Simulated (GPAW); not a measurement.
# TaRu (Pm-3m) in GPAW: phonons with PBE

Aim: the phonons of TaRu with PBE.

Everything below comes from runs of GPAW 26.7.0. Logs are shortened: lines on timing, memory, paths and dates and some standing lists are left out, and cuts for length are marked. The log counts tension as positive stress, the text compression.

### Step 1. The crystal as given

It takes space group Pm-3m (No. 221, cubic). Conventional cell: a = 3.187 Å, b = 3.187 Å, c = 3.187 Å, α = 90.00°, β = 90.00°, γ = 90.00°. Ta (site symmetry m-3m) has 8 Ru at 2.76 Å as nearest neighbours. Around Ru (site symmetry m-3m) lie 8 Ta at 2.76 Å.

### Step 2. Phonons, PBE

run.py reads:

```python
import json
import numpy as np
from ase import Atoms
from ase.constraints import FixSymmetry
from ase.filters import FrechetCellFilter
from ase.io import read, write
from ase.optimize import BFGS
from phonopy import Phonopy
from phonopy.structure.atoms import PhonopyAtoms
from gpaw import GPAW, PW

atoms = read('POSCAR')

calc = GPAW(mode=PW(600),
            xc='PBE',
            kpts={'size': (6, 6, 6), 'gamma': True},
            occupations={'name': 'fermi-dirac', 'width': 0.05},
            nbands=28,
            convergence={'density': 1e-06, 'eigenstates': 1e-09},
            maxiter=150,
            txt='gpaw.txt')
atoms.calc = calc
atoms.set_constraint(FixSymmetry(atoms))
BFGS(FrechetCellFilter(atoms), trajectory='relax.traj', logfile='-').run(fmax=0.005, steps=40)
atoms.set_constraint()
energy = atoms.get_potential_energy()
forces = atoms.get_forces()
stress = atoms.get_stress()
calc.write('gs.gpw')
write('result.traj', atoms)
print('Cell:', atoms.cell.cellpar().round(4))
print(atoms.get_scaled_positions().round(5))

def force_constants(scale):
    unit = PhonopyAtoms(symbols=atoms.get_chemical_symbols(), cell=atoms.cell[:] * scale**(1 / 3),
                        scaled_positions=atoms.get_scaled_positions())
    ph = Phonopy(unit, supercell_matrix=np.diag([1, 1, 1]), primitive_matrix=np.eye(3), symprec=1e-4)
    ph.generate_displacements(distance=0.03)
    forces = []
    for i, sc in enumerate(ph.supercells_with_displacements):
        a = Atoms(sc.symbols, cell=sc.cell, scaled_positions=sc.scaled_positions, pbc=True)
        c = GPAW(mode=PW(510),
                 xc='PBE',
                 kpts={'size': (6, 6, 6), 'gamma': True},
                 occupations={'name': 'fermi-dirac', 'width': 0.05},
                 nbands=28,
                 convergence={'density': 1e-06, 'eigenstates': 1e-09},
                 maxiter=150,
                 txt=f'disp-{scale:.3f}-{i:02d}.txt')
        a.calc = c
        f = a.get_forces()
        forces.append(f - f.mean(axis=0))
        print(f'displacement {i}: drift', f.mean(axis=0).round(5), flush=True)
    ph.forces = forces
    ph.produce_force_constants()
    ph.symmetrize_force_constants()
    return ph

qpoints = [[0.0, 0.0, 0.0]]
results = {}
for scale in [1.0]:
    ph = force_constants(scale)
    ph.run_qpoints(qpoints)
    nu = ph.qpoints.frequencies * 33.35641  # THz to cm^-1
    results[f'{scale:.3f}'] = nu.tolist()
    for qp, f in zip(qpoints, nu):
        print(scale, np.round(qp, 4), f.round(2))
json.dump(results, open('phonons.json', 'w'))
```

POSCAR reads:

```
TaRu
1.0
    3.1870000000      0.0000000000      0.0000000000
    0.0000000000      3.1870000000      0.0000000000
    0.0000000000      0.0000000000      3.1870000000
Ta Ru
1 1
Direct
    0.5000000000      0.5000000000      0.5000000000
    0.0000000000      0.0000000000      0.0000000000
```

Potentials or basis: GPAW PAW data sets (gpaw-data 1.2.1), pw.

Command:

```bash
$ OMP_NUM_THREADS=1 python run.py
```

gpaw.txt:

```text
__  _  _
 | _ |_)|_||  |
 |__||  | ||/\| - 26.7.0

Input parameters:
  mode=PW(ecut=600.0),
  convergence={'density': 1e-06, 'eigenstates': 1e-09},
  kpts=MonkhorstPack(size=(6, 6, 6), gamma=True),
  maxiter=150,
  nbands=28,
  occupations=Occupations(name='fermi-dirac', width=0.05),
  xc=XC(name='PBE')

Diagonalizing LCAO Hamiltonian
Converting LCAO to pw mode
   .-------.
  /|       |
 * |       |
 | |  Ta   |
 | .-------.
 |/       /
 Ru------*

Atoms  # Å, Bohr magnetons
|   | symbol |        x |        y |        z |    initial magnetic moments |
|---|--------|----------|----------|----------|-----------------------------|
| 0 |     Ta | 1.593500 | 1.593500 | 1.593500 | ( 0.0000,  0.0000,  0.0000) |
| 1 |     Ru | 0.000000 | 0.000000 | 0.000000 | ( 0.0000,  0.0000,  0.0000) |

Unit cell  # Å
| periodic |        x |        y |        z |  lengths |    angles |
|----------|----------|----------|----------|----------|-----------|
|      yes | 3.187000 | 0.000000 | 0.000000 | 3.187000 | 90.000000 |
|      yes | 0.000000 | 3.187000 | 0.000000 | 3.187000 | 90.000000 |
|      yes | 0.000000 | 0.000000 | 3.187000 | 3.187000 | 90.000000 |

Number of symmetries: 48
Symmetry operations  # r_c * U_cc + t_c -> r_c
|    | kind |            matrix            |
|----|------|------------------------------|
|  0 |  E   |  1, 0, 0,  0, 1, 0,  0, 0, 1 |
|  1 |  σ   |  1, 0, 0,  0, 1, 0,  0, 0,-1 |
|  2 |  σ   |  1, 0, 0,  0, 0, 1,  0, 1, 0 |
|  3 |  C4  |  1, 0, 0,  0, 0, 1,  0,-1, 0 |
|  4 |  C4  |  1, 0, 0,  0, 0,-1,  0, 1, 0 |
|  5 |  σ   |  1, 0, 0,  0, 0,-1,  0,-1, 0 |
|  6 |  σ   |  1, 0, 0,  0,-1, 0,  0, 0, 1 |
|  7 |  C2  |  1, 0, 0,  0,-1, 0,  0, 0,-1 |
|  8 |  σ   |  0, 1, 0,  1, 0, 0,  0, 0, 1 |
|  9 |  C2  |  0, 1, 0,  1, 0, 0,  0, 0,-1 |
| 10 |  C3  |  0, 1, 0,  0, 0, 1,  1, 0, 0 |
| 11 |  S6  |  0, 1, 0,  0, 0, 1, -1, 0, 0 |
| 12 |  S6  |  0, 1, 0,  0, 0,-1,  1, 0, 0 |
| 13 |  C3  |  0, 1, 0,  0, 0,-1, -1, 0, 0 |
| 14 |  C4  |  0, 1, 0, -1, 0, 0,  0, 0, 1 |
| 15 |  S4  |  0, 1, 0, -1, 0, 0,  0, 0,-1 |
| 16 |  C3  |  0, 0, 1,  1, 0, 0,  0, 1, 0 |
| 17 |  S6  |  0, 0, 1,  1, 0, 0,  0,-1, 0 |
| 18 |  σ   |  0, 0, 1,  0, 1, 0,  1, 0, 0 |
| 19 |  C4  |  0, 0, 1,  0, 1, 0, -1, 0, 0 |
| 20 |  C2  |  0, 0, 1,  0,-1, 0,  1, 0, 0 |
| 21 |  S4  |  0, 0, 1,  0,-1, 0, -1, 0, 0 |
| 22 |  S6  |  0, 0, 1, -1, 0, 0,  0, 1, 0 |
| 23 |  C3  |  0, 0, 1, -1, 0, 0,  0,-1, 0 |
[... 199 lines left out ...]
|          9 |         7.286 |     2.000 |
|         10 |         7.286 |     2.000 |
|         11 |        10.743 |     2.000 |
[... 8 lines left out ...]
|         20 |        21.026 |     0.000 |
|         21 |        21.026 |     0.000 |
|        ... |               |           |
|         27 |        32.572 |     0.000 |

No gap
No difference between direct/indirect transitions

Stress tensor  # eV/Ang^3
|        x |        y |        z |
|----------|----------|----------|
| 0.018455 | 0.000000 | 0.000000 |
| 0.000000 | 0.018455 | 0.000000 |
| 0.000000 | 0.000000 | 0.018455 |

Forces  # eV/Ang
|        x |        y |        z |
|----------|----------|----------|
| -0.00000 | -0.00000 | -0.00000 |  # Ta   0
| -0.00000 | -0.00000 | -0.00000 |  # Ru   1

Interpolating wave functions to new cell
   .-------.
  /|       |
 * |       |
 | |  Ta   |
 | .-------.
 |/       /
 Ru------*

Atoms  # Å, Bohr magnetons
|   | symbol |        x |        y |        z |    initial magnetic moments |
|---|--------|----------|----------|----------|-----------------------------|
| 0 |     Ta | 1.590104 | 1.590104 | 1.590104 | ( 0.0000,  0.0000,  0.0000) |
| 1 |     Ru | 0.000000 | 0.000000 | 0.000000 | ( 0.0000,  0.0000,  0.0000) |

Unit cell  # Å
| periodic |        x |        y |        z |  lengths |    angles |
|----------|----------|----------|----------|----------|-----------|
|      yes | 3.180208 | 0.000000 | 0.000000 | 3.180208 | 90.000000 |
|      yes | 0.000000 | 3.180208 | 0.000000 | 3.180208 | 90.000000 |
|      yes | 0.000000 | 0.000000 | 3.180208 | 3.180208 | 90.000000 |

Number of symmetries: 48
Symmetry operations  # r_c * U_cc + t_c -> r_c
|    | kind |            matrix            |
|----|------|------------------------------|
|  0 |  E   |  1, 0, 0,  0, 1, 0,  0, 0, 1 |
|  1 |  σ   |  1, 0, 0,  0, 1, 0,  0, 0,-1 |
|  2 |  σ   |  1, 0, 0,  0, 0, 1,  0, 1, 0 |
|  3 |  C4  |  1, 0, 0,  0, 0, 1,  0,-1, 0 |
|  4 |  C4  |  1, 0, 0,  0, 0,-1,  0, 1, 0 |
|  5 |  σ   |  1, 0, 0,  0, 0,-1,  0,-1, 0 |
|  6 |  σ   |  1, 0, 0,  0,-1, 0,  0, 0, 1 |
|  7 |  C2  |  1, 0, 0,  0,-1, 0,  0, 0,-1 |
|  8 |  σ   |  0, 1, 0,  1, 0, 0,  0, 0, 1 |
|  9 |  C2  |  0, 1, 0,  1, 0, 0,  0, 0,-1 |
| 10 |  C3  |  0, 1, 0,  0, 0, 1,  1, 0, 0 |
| 11 |  S6  |  0, 1, 0,  0, 0, 1, -1, 0, 0 |
| 12 |  S6  |  0, 1, 0,  0, 0,-1,  1, 0, 0 |
| 13 |  C3  |  0, 1, 0,  0, 0,-1, -1, 0, 0 |
| 14 |  C4  |  0, 1, 0, -1, 0, 0,  0, 0, 1 |
| 15 |  S4  |  0, 1, 0, -1, 0, 0,  0, 0,-1 |
| 16 |  C3  |  0, 0, 1,  1, 0, 0,  0, 1, 0 |
| 17 |  S6  |  0, 0, 1,  1, 0, 0,  0,-1, 0 |
| 18 |  σ   |  0, 0, 1,  0, 1, 0,  1, 0, 0 |
| 19 |  C4  |  0, 0, 1,  0, 1, 0, -1, 0, 0 |
| 20 |  C2  |  0, 0, 1,  0,-1, 0,  1, 0, 0 |
| 21 |  S4  |  0, 0, 1,  0,-1, 0, -1, 0, 0 |
| 22 |  S6  |  0, 0, 1, -1, 0, 0,  0, 1, 0 |
| 23 |  C3  |  0, 0, 1, -1, 0, 0,  0,-1, 0 |
[... 198 lines left out ...]
|          9 |         7.341 |     2.000 |
|         10 |         7.341 |     2.000 |
|         11 |        10.830 |     2.000 |
[... 8 lines left out ...]
|         20 |        21.177 |     0.000 |
|         21 |        21.177 |     0.000 |
|        ... |               |           |
|         27 |        32.779 |     0.000 |

No gap
No difference between direct/indirect transitions

Stress tensor  # eV/Ang^3
|        x |        y |        z |
|----------|----------|----------|
| 0.008785 | 0.000000 | 0.000000 |
| 0.000000 | 0.008785 | 0.000000 |
| 0.000000 | 0.000000 | 0.008785 |

Forces  # eV/Ang
|        x |        y |        z |
|----------|----------|----------|
| -0.00000 |  0.00000 | -0.00000 |  # Ta   0
| -0.00000 | -0.00000 |  0.00000 |  # Ru   1

Interpolating wave functions to new cell

            Ta

       Ru

Atoms  # Å, Bohr magnetons
|   | symbol |        x |        y |        z |    initial magnetic moments |
|---|--------|----------|----------|----------|-----------------------------|
| 0 |     Ta | 1.587062 | 1.587062 | 1.587062 | ( 0.0000,  0.0000,  0.0000) |
| 1 |     Ru | 0.000000 | 0.000000 | 0.000000 | ( 0.0000,  0.0000,  0.0000) |

Unit cell  # Å
| periodic |        x |        y |        z |  lengths |    angles |
|----------|----------|----------|----------|----------|-----------|
|      yes | 3.174124 | 0.000000 | 0.000000 | 3.174124 | 90.000000 |
|      yes | 0.000000 | 3.174124 | 0.000000 | 3.174124 | 90.000000 |
|      yes | 0.000000 | 0.000000 | 3.174124 | 3.174124 | 90.000000 |

Number of symmetries: 48
Symmetry operations  # r_c * U_cc + t_c -> r_c
|    | kind |            matrix            |
|----|------|------------------------------|
|  0 |  E   |  1, 0, 0,  0, 1, 0,  0, 0, 1 |
|  1 |  σ   |  1, 0, 0,  0, 1, 0,  0, 0,-1 |
|  2 |  σ   |  1, 0, 0,  0, 0, 1,  0, 1, 0 |
|  3 |  C4  |  1, 0, 0,  0, 0, 1,  0,-1, 0 |
|  4 |  C4  |  1, 0, 0,  0, 0,-1,  0, 1, 0 |
|  5 |  σ   |  1, 0, 0,  0, 0,-1,  0,-1, 0 |
|  6 |  σ   |  1, 0, 0,  0,-1, 0,  0, 0, 1 |
|  7 |  C2  |  1, 0, 0,  0,-1, 0,  0, 0,-1 |
|  8 |  σ   |  0, 1, 0,  1, 0, 0,  0, 0, 1 |
|  9 |  C2  |  0, 1, 0,  1, 0, 0,  0, 0,-1 |
| 10 |  C3  |  0, 1, 0,  0, 0, 1,  1, 0, 0 |
| 11 |  S6  |  0, 1, 0,  0, 0, 1, -1, 0, 0 |
| 12 |  S6  |  0, 1, 0,  0, 0,-1,  1, 0, 0 |
| 13 |  C3  |  0, 1, 0,  0, 0,-1, -1, 0, 0 |
| 14 |  C4  |  0, 1, 0, -1, 0, 0,  0, 0, 1 |
| 15 |  S4  |  0, 1, 0, -1, 0, 0,  0, 0,-1 |
| 16 |  C3  |  0, 0, 1,  1, 0, 0,  0, 1, 0 |
| 17 |  S6  |  0, 0, 1,  1, 0, 0,  0,-1, 0 |
| 18 |  σ   |  0, 0, 1,  0, 1, 0,  1, 0, 0 |
| 19 |  C4  |  0, 0, 1,  0, 1, 0, -1, 0, 0 |
| 20 |  C2  |  0, 0, 1,  0,-1, 0,  1, 0, 0 |
| 21 |  S4  |  0, 0, 1,  0,-1, 0, -1, 0, 0 |
| 22 |  S6  |  0, 0, 1, -1, 0, 0,  0, 1, 0 |
| 23 |  C3  |  0, 0, 1, -1, 0, 0,  0,-1, 0 |
[... 189 lines left out ...]
Fermi level: 13.212
Eigenvalues  # (at kpt = [0.000, 0.000, 0.000])
| band index |      eig [eV] | occ [0-2] |
|------------|---------------|-----------|
|          0 |       -59.904 |     2.000 |
|        ... |               |           |
|          6 |       -21.799 |     2.000 |
|          7 |       -21.799 |     2.000 |
|          8 |         4.468 |     2.000 |
|          9 |         7.390 |     2.000 |
|         10 |         7.390 |     2.000 |
|         11 |        10.909 |     2.000 |
[... 8 lines left out ...]
|         20 |        21.313 |     0.000 |
|         21 |        21.313 |     0.000 |
|        ... |               |           |
|         27 |        32.967 |     0.000 |

No gap
No difference between direct/indirect transitions

Stress tensor  # eV/Ang^3
|         x |         y |         z |
|-----------|-----------|-----------|
| -0.000133 |  0.000000 |  0.000000 |
|  0.000000 | -0.000133 |  0.000000 |
|  0.000000 |  0.000000 | -0.000133 |

Forces  # eV/Ang
|       x |       y |       z |
|---------|---------|---------|
| 0.00000 | 0.00000 | 0.00000 |  # Ta   0
| 0.00000 | 0.00000 | 0.00000 |  # Ru   1

# Writing to gs.gpw (mode='')
```

Wall time 67 s (1 thread of Arm Neoverse V2, shared host); peak memory 0.25 GiB.

Results:

```yaml
Free_energy: -19.8880 eV
Relaxed_volume: 15.99 Å³/atom
Relaxed_cell: a = 3.174 Å, b = 3.174 Å, c = 3.174 Å, α = 90.00°, β = 90.00°, γ = 90.00°
Space_group_after_relaxing_to_0.05_Å: Pm-3m (No. 221)
Pressure_after_relaxing: 0.0 GPa
Band_gap_on_the_k_mesh: none (metal or under the smearing width)
Highest_phonon_frequency_at_Γ: 156 cm⁻¹
```

Final structure:
```xyz
2
Lattice="3.1741 0.0000 0.0000 0.0000 3.1741 0.0000 0.0000 0.0000 3.1741" Properties=species:S:1:pos:R:3 pbc="T T T"
Ta    1.5871    1.5871    1.5871
Ru    0.0000    0.0000    0.0000
```

Phonon frequencies in cm⁻¹ (negative: imaginary):
```csv
q point,frequencies
"(0.000, 0.000, 0.000)",0 0 0 156 156 156
```

Caveat: the cutoff is short for stress and forces, so pressures can be off by a GPa or more.
